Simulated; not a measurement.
Runs of the program on TePt. It takes space group R-3m (No. 166, trigonal). The conventional cell has a = 3.963 Å, b = 3.963 Å, c = 19.983 Å, α = 90.00°, β = 90.00°, γ = 120.00°. Pt (site symmetry 3m) is surrounded by 3 Te at 2.59 Å and 3 Pt at 2.72 Å. Around Te (site symmetry 3m) lie 3 Pt at 2.59 Å.

```csv
task,level,spin,cell,k mesh,points for each segment of the path,gap on the mesh (eV),pressure (GPa),relaxed volume (Å³/atom),largest force (eV/Å)
band structure,revPBE,off,as given,8 × 8 × 8,14,none,6.7,-,0.44
relaxation of cell and atoms,RPBE,off,relaxed,8 × 8 × 8,-,none,0.0,(a),-
band structure,PBEsol,"SOC, no magnetisation",as given,6 × 6 × 6,14,none,-0.4,-,0.28
band structure,BLYP,off,as given,8 × 8 × 8,14,none,12.7,-,(c)
relaxation of cell and atoms,revPBE,off,relaxed,8 × 8 × 8,-,none,0.0,(b),0.01
```

Alike in all rows: potentials or basis built-in PAW; cutoff (eV) 420; smearing fermi-dirac 0.05 eV.

Q: Estimate the missing entries.

A: (a) 25.19; (b) 24.70; (c) 0.82.

Caveats: the PAW data sets come from PBE, with cores solved anew for the run's functional, which leaves a small shift of forces and pressure; spin-orbit coupling is left out, which moves the levels of the heavy elements (some runs); the plane-wave basis is chosen anew once the cell has moved, so the energies of steps on either side of that aren't comparable (some runs); the volume moved by +11 % from the deposited cell, more than functionals usually miss (some runs).

A k mesh can miss the band edges, and rows without SOC leave out spin-orbit coupling on Pt, Te.

A gap of «none» marks a metal or a gap under the smearing width.

Wall time of the runs with 4 atoms in the input: BLYP band structure, 11 s; revPBE band structure, 14 s; revPBE cell relaxation, 37 s; RPBE cell relaxation, 48 s; PBEsol band structure with spin-orbit coupling, 98 s. They ran on 2 threads of Intel Xeon Platinum 8259CL (Skylake/Cascade Lake). Launch command: `dft run input.yaml --threads 2 --pin off --max-ram 5632MiB --backend cpu --events-out ev --progress --plain --runs-dir out`. Each time covers all that its run computed. The hosts were shared, and the program was a development build.
